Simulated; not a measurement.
input.yaml for AlAu₂

```yaml
crystal:
  lattice:
    - [-1.671514475, 1.671514475, 4.39907524]
    - [1.671514475, -1.671514475, 4.39907524]
    - [1.671514475, 1.671514475, -4.39907524]
  atoms:
    - { symbol: Al, position: [0.0, 0.0, 0.0] }
    - { symbol: Au, position: [0.6562728, 0.6562728, 0.0] }
    - { symbol: Au, position: [0.3437272, 0.3437272, 0.0] }
basis:
  ecutwfc: 420
kpoints:
  mp_grid: { grid: [6, 6, 6] }
hamiltonian:
  xc: pbe
scf:
  occupations: { method: gaussian, width: 0.1 }
output:
  forces: true
  stress: true
  eigenvalues: true
magnetization:
  spin_polarized: true
  initial_magnetization: 3.0
  spin_locking: { lock_magnetization: hard }
```

Command:

```bash
dft run input.yaml --threads 1 --pin off --max-ram 1331MiB --backend cpu --events-out ev --progress --plain --runs-dir out
```

From the log (HF is the Harris–Foulkes energy, dr2 the density residual in eV):

```text
Warning: output.stress: scf.convergence.dr2_threshold = 1e-7 eV (the SCF's general default) is looser than the 3e-10 eV advised for a printed stress (1e-10 eV for each atom of the cell: 3). What an SCF threshold leaves in a stress goes as its square root …
basis.fft_grid_basis auto: the FFT boxes are laid along the combinations [[1, 0, 1], [0, 1, 1], [0, 0, 1]] of the cell's own vectors, 3.343, 3.343 and 4.994 Å long. The dense box has 24×24×36 points. Along the cell's own vectors, as sized, it would have 36×36×36, 2.25 times as many. Of the 16 symmetry operations that the crystal satisfies within crystal.symmetry.tolerance (time reversal apart …
Pseudopotential: Al, paw, valence charge 3, recommended cutoff 420 eV (normal)
Pseudopotential: Au, paw, valence charge 19, recommended cutoff 420 eV (normal)
Crystal: 3 atoms, lattice volume = 49.163 Å³
Basis set: ecut = 420 eV, 987 PW (Γ), FFT grids on a1+a3, a2+a3, a3, exchange–correlation on 48×48×72 points (8 copies of the dense FFT grid, shifted against one another)
Bands: 27, of which v1, the nominal top of the filled ones, is band 21 counted from 1 (20 counted from 0)
Symmetry: 16 space group operations
Space group: I4/mmm (ITA 139), of the structure as read, at distance tolerance 3.7e-5 Å
k-points: 30 of 216
Initial density: superposition of atomic densities
Starting moments: Σ|m| = 3 μB on 3 of 3 sites
SCF iter   1: HF=-26835.211270 eV  Δρ=7.74e-2 (↑7.74e-2 ↓5.13e-2) dr2=1.19e1  dr2_m=1.53e-1  M=3.000 μB ∫|m|=3.000 μB
spin=Collinear: Kerker preconditioning applied to the charge; magnetization (m = ρ↑ − ρ↓) channel mixes plain (no charge-response kernel on spin).
SCF iter   2: HF=-26833.328137 eV  Δρ=4.81e-2 (↑4.81e-2 ↓2.60e-2) dr2=4.03e0  dr2_m=1.08e-1  M=3.000 μB ∫|m|=3.000 μB
SCF iter   3: HF=-26832.417139 eV  Δρ=1.21e-2 (↑1.04e-2 ↓1.21e-2) dr2=1.12e-1  dr2_m=3.15e-2  M=3.000 μB ∫|m|=3.000 μB
SCF iter   4: HF=-26832.428222 eV  Δρ=1.75e-3 (↑1.16e-3 ↓1.75e-3) dr2=3.25e-3  dr2_m=9.29e-5  M=3.000 μB ∫|m|=3.000 μB
SCF iter   5: HF=-26832.427314 eV  Δρ=5.24e-4 (↑3.83e-4 ↓5.24e-4) dr2=5.45e-4  dr2_m=1.17e-5  M=3.000 μB ∫|m|=3.000 μB
SCF iter   6: HF=-26832.427264 eV  Δρ=1.71e-4 (↑1.08e-4 ↓1.71e-4) dr2=5.99e-5  dr2_m=8.89e-7  M=3.000 μB ∫|m|=3.000 μB
SCF iter   7: HF=-26832.427250 eV  Δρ=2.42e-5 (↑2.42e-5 ↓2.40e-5) dr2=1.03e-6  dr2_m=2.15e-8  M=3.000 μB ∫|m|=3.000 μB
SCF iter   8: F=-26832.427250 eV  HF=-26832.427250 eV  Δρ=4.60e-6 (↑4.00e-6 ↓4.60e-6) dr2=2.95e-8  dr2_m=4.34e-10  M=3.000 μB ∫|m|=3.000 μB
SCF 1 converged in 8 iterations: F = -26832.427250 eV  dr2 = 2.95e-8
SCF converged after 8 iterations
Stability checked in part: among states of this total moment the steps that led to this state did not find it unstable. No probe was made; neither looks for a lower state of another moment (fixed_total_moment; see scf.lower_state_search)
Magnetization: 3.0000 μB (22.0000 up, 19.0000 down)
Absolute magnetization: 3.0000 μB (∫|ρ↑−ρ↓|)
Per-site moments (μB) at R_I (Å): [(0.5945, 1.1280), (0.6762, 1.1280), (0.6762, 1.1280)]
Free energy (F): -26832.427250 eV
E sigma→0 (E₀):  -26832.421677 eV
Entropy (-TS):   -0.011146 eV (-3.715 meV/atom)
Fermi energy:    17.465820 (↑ 20.190631, ↓ 14.741009) eV
--- Forces (eV/Å), atoms counted from 1 ---
  atom   1  Al    -0.00000000    -0.00000000     0.00000000
  atom   2  Au     0.00000000     0.00000000     0.46039042
  atom   3  Au    -0.00000000    -0.00000000    -0.46039042
--- Stress (GPa, compression-positive) ---
       22.302175      -0.000000       0.000000
       -0.000000      22.302175      -0.000000
        0.000000       0.000000      22.633508
  P = ⅓ Tr σ = 22.4126 GPa (224.126 kbar)
```

These settings were drawn at random to show what each does; none of the numbers is a converged property of the crystal.

Run times: of two timed runs behind this (PBE single point; inputs of 3 atoms), the shorter needed 4.9 s of wall time and the longer 12 s, on one thread (processor not recorded). The program was a development build.
